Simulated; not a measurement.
## Point defect: N vacancy in TaN

These are results of DFT PBE, scalar-relativistic, plane waves, PAW, not measurements. Settings: 420 eV cutoff, 6×6×5 k-mesh, Gaussian smearing of 0.10 eV, no spin polarisation.

Host crystal, relaxed:

```yaml
crystal:
  lattice:
    - [2.95018, 0.00000, 0.00000]
    - [-1.47509, 2.55493, 0.00000]
    - [0.00000, 0.00000, 2.89777]
  atoms:
    - { symbol: Ta, position: [0.33333, 0.66667, 0.50000] }
    - { symbol: N, position: [0.00000, 0.00000, 0.00000] }
```

Supercell of 12 atoms, rows in host cell vectors: 1 -1 0; 1 2 0; 0 0 2. Atoms relax at the host's cell, keeping the symmetry that the supercell leaves at the site. The cell is small, so energies carry finite-size errors of tenths of an eV. The host is a metal. Atoms are taken from and returned to the elements' standard states.

A cell with an odd number of electrons and no spin polarisation is a metal by construction and may be lower with spin. Spin-orbit coupling is left out, which matters for the bands and energies of heavy elements.

Defect: N vacancy at (0.000, 0.000, 0.000) of the host cell.

(1) What is the formation energy of the neutral defect?

(2) Does the neutral defect carry a moment, and how do its surroundings relax?

Results:

(1) 4.46 eV.

(2) The neutral run had no spin polarisation, so a moment wasn't tested. The nearest neighbours before are 6 Ta at 2.24 Å; after relaxation the atoms near the site are 6 Ta at 2.25 Å, 1 N at 2.90 Å; the largest move is 0.02 Å.

Cost: 2 runs of about 2.1 core-minutes in all, on Intel Xeon Processor @ 2.50GHz (Skylake/Cascade Lake) (shared hosts).